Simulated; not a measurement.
## Li3BrO, space group Pm-3m: band-curvature effective masses by finite differences, step by step

Computed with an electronic-structure code, Python API.

Typed at the interpreter:
```pycon
>>> import warnings
>>> import dft as az
>>> from ase import Atoms
>>> import numpy as np
>>> warnings.simplefilter("ignore", az.DeckWarning)
>>> atoms = Atoms(
...     ["Li", "Li", "Li", "Br", "O"],
...     scaled_positions=[
...         (0.5, 0.0, 0.0),
...         (0.0, 0.5, 0.0),
...         (0.0, 0.0, 0.5),
...         (0.5, 0.5, 0.5),
...         (0.0, 0.0, 0.0),
...     ],
...     cell=[
...         (4.056, 0.0, 0.0),
...         (0.0, 4.056, 0.0),
...         (0.0, 0.0, 4.056),
...     ],
...     pbc=True,
... )
>>> crystal = az.Crystal.from_ase(atoms)
>>> crystal.resolved().sites[-1]
Site(symbol='O', position=(0.0, 0.0, 0.0), moment=None, axis=None, held=None, saved=None)
>>> calc = (
...     crystal.calculation()
...     .functional(az.Functional.PBESOL)
...     .kpoints(3)
...     .basis(380)
...     .mixing("broyden", preconditioner="kerker_dos")
...     .pseudopotentials("paw")
...     .scf(extra_bands=12, self_checks="high")
...     .occupations("fixed")
... )
>>> out = calc.band_table().run(threads=1, pin="off")

>>> report = out.report
>>> {key: value for key, value in report.items() if isinstance(value, (int, float)) and "ev" in key}
{'gap_by_band_count_ev': 4.085876098208253, 'fermi_energy_ev': 3.0008581972661283, 'harris_foulkes_ev': -3912.2545939390775, 'free_energy_ev': -3912.254593942835, 'internal_energy_ev': -3912.254593942835, 'lagrangian_ev': -3912.254593942835, 'energy_sigma0_ev': -3912.254593942835, 'lagrangian_sigma0_ev': -3912.254593942835, 'entropy_ts_ev': 0.0, 'loop_fermi_energy_ev': 3.0008581972530215, 'occupations_fermi_energy_ev': 3.0008581972661283}
>>> levels = np.array(report["eigenvalues_ev"])
>>> filled = round(report["n_electrons"] / 2)
>>> edges = {"top filled band": (filled - 1, levels[:, filled - 1].argmax()), "lowest empty band": (filled, levels[:, filled].argmin())}
>>> gap = levels[:, filled].min() - levels[:, filled - 1].max()
>>> print(f"gap on the mesh {gap:.3f} eV")
gap on the mesh 4.086 eV
>>> if gap <= 0.05:
...     print("no gap: band-edge masses have no meaning here")
...     edges = {}
...
>>> reciprocal = 2 * np.pi * np.linalg.inv(out.lattice.cell_ang).T
>>> step = 0.04  # 1/A
>>> pairs = [(0, 1), (0, 2), (1, 2)]
>>> moves = [sign * axis for axis in np.eye(3) for sign in (-1, 1)]
>>> moves += [s1 * np.eye(3)[i] + s2 * np.eye(3)[j] for i, j in pairs for s1 in (1, -1) for s2 in (1, -1)]
>>> for name, (band, index) in edges.items():
...     together = int(np.sum(np.abs(levels[index] - levels[index, band]) < 2e-3))
...     print(name, "at k =", np.round(report["kpoints_frac"][index], 4), f"E = {levels[index, band]:.4f} eV, degeneracy {together}")
...     centre = np.array(report["kpoints_frac"][index]) @ reciprocal
...     points = [centre] + [centre + step * move for move in moves]
...     table = calc.band_structure(points, intervals=1, cartesian=True).run(threads=1, pin="off").band_structure().channels[0].eigenvalues_ev
...     if together > 1:
...         level = np.flatnonzero(np.abs(levels[index] - levels[index, band]) < 2e-3)
...         along = (table[1, level] + table[2, level] - 2 * table[0, level]) / step ** 2
...         print("  degenerate level, no single mass tensor; masses of its branches along x:", np.round(7.61996 / along, 3), "m_e")
...         continue
...     e = table[:, band]
...     hessian = np.diag((e[1:7:2] + e[2:7:2] - 2 * e[0]) / step ** 2)
...     for (i, j), (pp, pm, mp, mm) in zip(pairs, e[7:].reshape(3, 4)):
...         hessian[i, j] = hessian[j, i] = (pp - pm - mp + mm) / (4 * step ** 2)
...     curvatures, axes = np.linalg.eigh(hessian)
...     slope = (e[2:7:2] - e[1:7:2]) / (2 * step)
...     print("  slope (eV A):", np.round(slope, 3) + 0.0, "" if np.abs(slope).max() < 0.05 else "- no extremum here, so these are local curvatures and no band-edge masses")
...     for curvature, axis in zip(curvatures, axes.T):
...         print(f"  principal mass {7.61996 / curvature:8.3f} m_e along", np.round(axis, 2) + 0.0)
...
top filled band at k = [0.     0.3333 0.3333] E = 3.0009 eV, degeneracy 1
  slope (eV A): [0.    0.368 0.368] - no extremum here, so these are local curvatures and no band-edge masses
  principal mass   -0.757 m_e along [ 0.   -0.71  0.71]
  principal mass   -1.619 m_e along [1. 0. 0.]
  principal mass   31.427 m_e along [0.   0.71 0.71]
lowest empty band at k = [0. 0. 0.] E = 7.0867 eV, degeneracy 1
  slope (eV A): [0. 0. 0.]
  principal mass    0.417 m_e along [ 0.82 -0.24 -0.52]
  principal mass    0.417 m_e along [0.46 0.81 0.35]
  principal mass    0.417 m_e along [ 0.34 -0.53  0.77]
```

Notes:
- The settings weren't tested for convergence.
- The cutoff lies under the one recommended for these potentials.
- Along an axis with an odd division the mesh misses the point at one half; a gap read on a finite mesh is an upper bound on this functional's gap.
- Semilocal gaps usually lie well under measured ones.
- With fixed filling the reported Fermi level is the top filled level among the k-points of the SCF.
- Energy and stress may still move on a finer k-point mesh.
- The zero of the levels is a convention of the potentials, so an absolute Fermi energy is no work function.
- The structure is a deposited one; some such entries were measured under pressure or heat, so a shift against it needn't be the functional's error alone.
- Levels are Kohn-Sham eigenvalues on this mesh, without spin-orbit coupling.
- The masses are finite-difference curvatures at extrema found on a coarse mesh, which needn't be the true band edges; a step that is long against the gap makes them too heavy. Negative values are curvatures of valence bands (the hole mass is their size). Spin-orbit coupling is left out, and light masses scale with the Kohn-Sham gap.
- The script silences the warnings on its input, which a real study should read.
- Wall time of the script: 3.3 s on 1 thread of Arm Neoverse V1 (shared host), peak memory 0.34 GiB.

(Lines on the test bed's own set-up are left out of the output.)
